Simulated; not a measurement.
Theory: DFT PBE, scalar-relativistic, plane waves, PAW. Settings: cutoff 420 eV, Γ-centred meshes spaced at most about 0.3 Å⁻¹, and about 0.25 Å⁻¹ or finer for metals (2π included), Gaussian smearing. No spin polarisation.

All energies are static (0 K, no zero-point motion).

Two relaxed structures of PtI₄:

A.

```
CELL_PARAMETERS angstrom
0.00000 5.56037 5.56037
5.56037 0.00000 5.56037
5.56037 5.56037 0.00000
ATOMIC_POSITIONS crystal
Pt 0.00000 0.00000 0.00000
I 0.13398 0.13398 0.13398
I 0.59805 0.13398 0.13398
I 0.13398 0.13398 0.59805
I 0.13398 0.59805 0.13398
```

B.

```
CELL_PARAMETERS angstrom
6.98868 0.00000 0.00000
0.00000 14.27081 0.00000
0.00000 0.00000 16.19484
ATOMIC_POSITIONS crystal
Pt 0.59071 0.68525 0.68938
Pt 0.09071 0.81475 0.31062
Pt 0.90929 0.18525 0.68938
Pt 0.40929 0.31475 0.31062
Pt 0.40929 0.18525 0.81062
Pt 0.59071 0.81475 0.18938
Pt 0.90929 0.31475 0.18938
Pt 0.09071 0.68525 0.81062
I 0.22317 0.42184 0.18568
I 0.75637 0.42722 0.07386
I 0.59036 0.28986 0.69506
I 0.74363 0.57278 0.57386
I 0.27683 0.92184 0.18568
I 0.06048 0.20328 0.06896
I 0.43952 0.79672 0.56896
I 0.24363 0.57278 0.92614
I 0.06048 0.29672 0.56896
I 0.90964 0.71014 0.19506
I 0.56048 0.29672 0.93104
I 0.43952 0.70328 0.06896
I 0.25637 0.42722 0.42614
I 0.40964 0.71014 0.30494
I 0.25637 0.07278 0.92614
I 0.90964 0.78986 0.69506
I 0.59036 0.21014 0.19506
I 0.56048 0.20328 0.43104
I 0.09036 0.21014 0.30494
I 0.22317 0.07816 0.68568
I 0.72317 0.42184 0.31432
I 0.75637 0.07278 0.57386
I 0.77683 0.57816 0.81432
I 0.93952 0.79672 0.93104
I 0.27683 0.57816 0.68568
I 0.24363 0.92722 0.42614
I 0.40964 0.78986 0.80494
I 0.72317 0.07816 0.81432
I 0.93952 0.70328 0.43104
I 0.09036 0.28986 0.80494
I 0.74363 0.92722 0.07386
I 0.77683 0.92184 0.31432
```

Question: Which is lower in energy, and by how much?

Answer: B is lower, by 265 meV/atom. A has space group F-43m (No. 216), 68.8 Å³/atom and no gap on its mesh; B has space group Pbca (No. 61), 40.4 Å³/atom and a gap of 0.85 eV. Counting I atoms around Pt (those within 1.25 times the shortest such distance or 1.15 times the sum of covalent radii), A has Pt 4 and B has Pt 6. In A, around Pt lie 4 I at 2.58 Å; around I lies 1 Pt at 2.58 Å. In B, around Pt lie 6 I at 2.67–2.85 Å; around I on its first site lie 1 Pt at 2.67 Å and 1 Pt at 2.85 Å; I on its second site has 1 Pt at 2.69 Å; 2 more sites not described. Origin: A, invented; B, reached from a Materials Project cell.

Weakly bound directions are ill-defined at this level, which has no dispersion term (F-43m, Pbca), and this can change margins and order among such cells. Spin–orbit coupling, which can matter for I and Pt, is left out. Kohn–Sham gaps at this level usually fall short of measured ones. The missing spin–orbit coupling can work the other way here. Cells relaxed within their symmetry can be saddle points.
